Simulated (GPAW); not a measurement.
The system is TaSe2.

```xyz
3
Lattice="3.5098 0.0000 0.0000 -1.7549 3.0396 0.0000 0.0000 0.0000 6.5996" Properties=species:S:1:pos:R:3 pbc="T T T"
Ta    0.0000    0.0000    0.0000
Se    0.0000    2.0264    1.6275
Se    1.7549    1.0132    4.9721
```

The cell is a database's computed one.

| Quantity | Value |
| --- | --- |
| Program | GPAW 26.7.0 |
| Task | relaxation of cell and atoms |
| Functional | RPBE |
| Dispersion | D4 |
| Potentials or basis | the program's PAW data sets (release 1.2.1) made for this functional |
| Cutoff | 600 eV |
| Basis | pw |
| k mesh | 9 × 9 × 4 |
| Occupations | fermi-dirac, width 0.05 eV |
| Spin | no spin polarisation |

At the start: pressure -1.3 GPa; volume 23.47 Å³/atom.

How do energy, volume and symmetry change on relaxing?

Over 12 steps the energy falls by 38.6 meV/atom and the volume is 20.82 Å³/atom (-11.3 %); space group P-3m1 (No. 164, to 0.05 Å).

Step by step:
```tsv
step	energy change (eV)	largest force (eV/Å)	pressure (GPa)	volume (Å³)
1	0.0000	0.4265	-1.26	70.41
2	-0.0075	0.3698	-1.42	70.22
3	-0.0553	0.1277	-2.49	67.70
4	-0.0633	0.1440	-2.04	66.78
5	-0.0746	0.0056	-0.33	65.09
6	-0.0783	0.1166	0.42	64.68
7	-0.0833	0.2403	1.09	64.25
8	-0.0925	0.3564	1.78	63.47
9	-0.1053	0.3655	2.00	62.46
10	-0.1128	0.2154	1.13	62.27
11	-0.1156	0.0535	0.18	62.47
12	-0.1159	0.0010	0.00	62.45
```

Final structure:
```yaml
crystal:
  lattice:
    - [3.43221, 0.00000, 0.00000]
    - [-1.71611, 2.97238, 0.00000]
    - [0.00000, 0.00000, 6.12134]
  atoms:
    - { symbol: Ta, position: [0.00000, 0.00000, 0.00000] }
    - { symbol: Se, position: [0.33333, 0.66667, 0.27450] }
    - { symbol: Se, position: [0.66667, 0.33333, 0.72550] }
```

Caveat: the real-space grid changes only in steps as the cell moves.

Run time: the RPBE+D4 cell relaxation behind this (3 atoms in its input) took 15 min (wall time) on one thread of Arm Neoverse V1. The host was shared with other jobs, which can slow a run.
